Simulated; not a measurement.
## GaN with arsenic replacing N, one structure, two calculations

Cell: a supercell of GaN (wurtzite type, P6_3mc) built from a COD entry, with the ions relaxed around the defect (PBE).

```xyz
48
Lattice="6.3600 0.0000 0.0000 -4.7700 8.2619 0.0000 0.0000 0.0000 10.3320" Properties=species:S:1:pos:R:3 pbc="T T T"
Ga    0.0012    1.8357   -0.3661
Ga   -0.0022    1.8403    5.1231
Ga   -1.5791    4.5791   -0.0019
Ga   -1.6223    4.6006    5.1930
Ga   -3.1751    7.3577   -0.0115
Ga   -3.1763    7.3189    5.1973
Ga    3.1803    1.8123   -0.0116
Ga    3.1815    1.8646    5.1990
Ga    1.5807    4.5907    0.0068
Ga    1.6225    4.6155    5.1858
Ga   -0.0048    7.3493   -0.0038
Ga   -0.0053    7.3023    5.1906
Ga    1.7567    0.8034    2.6946
Ga    1.6135    0.9030    7.6702
Ga    0.0125    3.9534    2.7001
Ga    0.0025    3.7080    7.6655
Ga   -1.6219    6.3836    2.5839
Ga   -1.5930    6.4173    7.7759
Ga    4.5998    0.7737    2.6914
Ga    4.7468    0.8947    7.6712
Ga    3.1737    3.6487    2.5696
Ga    3.1780    3.6753    7.7859
Ga    1.6169    6.4835    2.5781
Ga    1.5927    6.4263    7.7764
As   -0.0072    1.8746    1.8834
N    -0.0017    1.8372    7.0902
N    -1.6289    4.6068    1.9399
N    -1.6187    4.5979    7.1189
N    -3.1413    7.3200    1.9333
N    -3.1781    7.3175    7.1201
N     3.1831    1.8179    1.9380
N     3.1822    1.8676    7.1102
N     1.6340    4.6699    1.9520
N     1.6194    4.6068    7.1155
N    -0.0392    7.2678    1.9477
N    -0.0023    7.3057    7.1161
N     1.6228    0.8951    4.6147
N     1.6351    0.8896    9.5909
N     0.0021    3.7296    4.6189
N     0.0046    3.7318    9.5920
N    -1.5982    6.4176    4.5287
N    -1.5923    6.4177    9.7074
N     4.7358    0.8850    4.6128
N     4.7265    0.8836    9.5947
N     3.1776    3.6711    4.5157
N     3.1768    3.6630    9.7271
N     1.5962    6.4400    4.5243
N     1.5924    6.4335    9.7142
```

Atom numbers follow the list; atoms alike are taken as one site, whose name carries the number of the first.

First run. Method: Kohn–Sham DFT, PBE, plane waves and PAW, scalar-relativistic, 420 eV cutoff, Γ-centred 4×3×2 k-points, Fermi–Dirac smearing 0.01 eV.

| site | atom | V_zz (10²¹ V/m²) | η |
| --- | --- | --- | --- |
| Ga2 | 2 | 1.87 | 0.02 |
| Ga5 | 5 | 1.19 | 0.19 |
| Ga13 | 13 | -0.62 | 0.53 |
| Ga14 | 14 | -1.35 | 0.83 |
| Ga15 | 15 | 1.57 | 0.70 |
| Ga16 | 16 | -1.55 | 0.49 |
| Ga19 | 19 | -0.86 | 0.31 |
| Ga20 | 20 | -1.36 | 0.84 |
| As | 25 | -3.12 | 0.65 |
| N27 | 27 | -1.87 | 0.58 |
| N31 | 31 | -3.29 | 0.49 |
| N32 | 32 | -0.56 | 0.62 |
| N40 | 40 | -1.61 | 0.78 |
| N42 | 42 | 0.11 | 0.76 |

Second run. The same atoms and settings, except that the functional is r2SCAN and the cutoff is 500 eV.

(1) Given the first result, estimate the second.

Answers

(1) 

```json
{"site": "Ga2", "atom": "2", "V_zz": "2.01", "η": "0.02", "change of V_zz": "+0.14"}
{"site": "Ga5", "atom": "5", "V_zz": "1.24", "η": "0.18", "change of V_zz": "+0.05"}
{"site": "Ga13", "atom": "13", "V_zz": "-0.62", "η": "0.54", "change of V_zz": "0.00"}
{"site": "Ga14", "atom": "14", "V_zz": "-1.39", "η": "0.77", "change of V_zz": "-0.04"}
{"site": "Ga15", "atom": "15", "V_zz": "1.48", "η": "0.77", "change of V_zz": "-0.09"}
{"site": "Ga16", "atom": "16", "V_zz": "-1.59", "η": "0.46", "change of V_zz": "-0.04"}
{"site": "Ga19", "atom": "19", "V_zz": "-0.87", "η": "0.17", "change of V_zz": "-0.01"}
{"site": "Ga20", "atom": "20", "V_zz": "-1.39", "η": "0.78", "change of V_zz": "-0.03"}
{"site": "As", "atom": "25", "V_zz": "-3.07", "η": "0.66", "change of V_zz": "+0.05"}
{"site": "N27", "atom": "27", "V_zz": "-1.92", "η": "0.57", "change of V_zz": "-0.05"}
{"site": "N31", "atom": "31", "V_zz": "-3.37", "η": "0.49", "change of V_zz": "-0.08"}
{"site": "N32", "atom": "32", "V_zz": "-0.57", "η": "0.64", "change of V_zz": "-0.01"}
{"site": "N40", "atom": "40", "V_zz": "-1.66", "η": "0.77", "change of V_zz": "-0.05"}
{"site": "N42", "atom": "42", "V_zz": "0.12", "η": "0.54", "change of V_zz": "+0.01"}
```

The largest change of V_zz is on Ga2, from 1.87 to 2.01. In per cent, |V_zz| changes by -6 to +8 on Ga, -2 on As, +1 to +3 on N (all sites that start above 0.5). Where |V_zz| stays above 0.1, η moves most on N42, from 0.76 to 0.54. The table leaves out 34 of the 48 sites, with |V_zz| up to 3.16; their tensors move by 0.06 at most along any direction. The statements above cover all sites.

The defect repeats with the cell of 48 atoms, so it feels its images: sites between two images don't show the values beside a lone defect, and zeros or small values of η there can come from the images' arrangement. Ga and N carry a gradient in the pure host already, so the values there aren't the defect's effect alone.
For the first run: The cell keeps the host's lattice, where the PBE pressure is 14 GPa.
For the second run: The cell keeps the host's lattice, where the r2SCAN pressure is 7 GPa.

Timing: of two timed runs behind this (inputs of 48 atoms), the shorter took 4.8 min of wall time and the longer 7.4 min, on 4 threads of Arm Neoverse V1. Launch command: `dft run input.yaml --threads 4 --pin off --max-ram 8192MiB --backend cpu --events-out ev --progress --plain --runs-dir out`. The machines were shared, and the program was a development build.
